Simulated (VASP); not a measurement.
The system is LiBi.

```
Li Bi
1.0
     3.32059    0.00000    0.00000
     0.00000    3.32059    0.00000
     0.00000    0.00000    4.31979
Li Bi
1 1
Direct
  0.50000 0.50000 0.50000
  0.00000 0.00000 0.00000
```

The cell comes from a database or a generator and needn't be the stable form of this composition.

* Program: VASP 6.6.1
* Task: relaxation of cell and atoms
* Functional: PBEsol
* Potentials or basis: VASP PAW PBE potentials, release 64 (Li_sv, Bi_d)
* Cutoff: 600 eV
* k mesh: 12 × 12 × 10
* Occupations: gaussian, width 0.1 eV
* Spin: no spin polarisation

At the start: pressure -1.0 GPa; volume 23.82 Å³/atom.

How do energy, volume and symmetry change on relaxing?

Over 6 steps the energy falls by 2.2 meV/atom and the volume is 23.15 Å³/atom (-2.8 %); space group P4/mmm (No. 123, to 0.05 Å).

The path:
| step | energy change (eV) | largest force (eV/Å) | pressure (GPa) | volume (Å³) |
| --- | --- | --- | --- | --- |
| 1 | 0.0000 | 0.0000 | -1.04 | 47.63 |
| 2 | -0.0041 | 0.0000 | -0.18 | 46.57 |
| 3 | -0.0041 | 0.0000 | 0.01 | 46.37 |
| 4 | -0.0041 | 0.0000 | -0.01 | 46.40 |
| 5 | -0.0042 | 0.0000 | -0.01 | 46.37 |
| 6 | -0.0043 | 0.0000 | 0.00 | 46.31 |

Final structure:
```
Li Bi
1.0
     3.29550    0.00000    0.00000
     0.00000    3.29550    0.00000
     0.00000    0.00000    4.26381
Li Bi
1 1
Cartesian
  1.6478 1.6478 2.1319
  3.2955 0.0000 0.0000
```

Caveat: the cutoff is under 1.25 times the usual one of these potentials, so pressure, stress and relaxed cells hold a basis-set (Pulay) error; the PAW data sets were made with another functional, which shifts forces and pressure a little.

Timing: the PBEsol cell relaxation behind this (2 atoms in its input) took 8.8 min on one MPI rank of Intel Xeon Platinum 8488C (Sapphire Rapids). Launch command: `mpirun -np 1 vasp_std > vasp.out`. The host was shared with other jobs, which can slow a run.
